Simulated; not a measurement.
Ideal shear of a crystal plane in SO₂

Theory: DFT PBE+D3(BJ), scalar-relativistic, plane waves, PAW. The runs took a 420 eV cutoff, a Γ-centred 5×5×2 mesh and Gaussian smearing (0.05 eV). No spin polarisation. Energies are free energies at this smearing, counted from the undisturbed cell; pressure is positive in compression.

Zero of the scan (relaxed at this level):

```
S O
1.0
     0.00000   -2.95496   -3.09023
     0.00000    2.95496   -3.09023
    12.19433    0.00000    0.00000
S O
4 8
Direct
  0.00368 0.00368 0.87500
  0.00368 0.00368 0.37500
  0.50368 0.50368 0.12500
  0.50368 0.50368 0.62500
  0.72654 0.03377 0.94436
  0.72654 0.03377 0.44436
  0.03377 0.72654 0.30564
  0.03377 0.72654 0.80564
  0.22654 0.53377 0.05564
  0.22654 0.53377 0.55564
  0.53377 0.22654 0.19436
  0.53377 0.22654 0.69436
```

The cut lies on the cell's a–b face, a (1 0 0) plane (indices in the standard cell, whose axes needn't be the Cartesian ones shown) of area 18.26 Å², between layers 1.36 Å apart. Vector c is tilted by f times 1·a + 0·b (length 4.276 Å) with the atoms' Cartesian places fixed: one unrelaxed fault a cell. The traction is dγ/du, the slope of γ against the slip u in Å. Some rows repeat others by symmetry and weren't run.

```
     f  γ (mJ/m²) traction (GPa)
0.0000          0             0.0
0.1000         35             1.6
0.2000        132             2.8
0.3000        261             3.0
0.4000        372             1.9
0.5000        415             0.0
0.6000        372            -1.9
0.7000        261            -3.0
0.8000        132            -2.8
0.9000         35            -1.6
```

Question: Read off the first barrier and the stress needed to climb it, and compare with Frenkel's sinusoid.

Answer: The first sampled maximum lies at f = 0.500, a slip of 2.14 Å, with γ ≈ 415 mJ/m², which stands in for the unstable fault energy γ_us, and the steepest sampled slope before it is 3.0 GPa. A sinusoid γ = γ_us sin²(πu/λ) with its maximum there has λ = 4.28 Å and a largest slope πγ_us/λ = 3.0 GPa (1 mJ/m² per Å = 0.01 GPa).

Question: Is there a metastable fault on this line?

Answer: Apart from points where γ returns to about zero, no local minimum shows among the samples, so at this sampling the line offers no fault for a dislocation to split on; a fault can still lie off the line.

The cut is rigid; relaxing the faces lowers these energies and usually the stresses.

Cost: 6 runs of about 2.5 core-minutes in all, on Arm Neoverse V1 (shared hosts).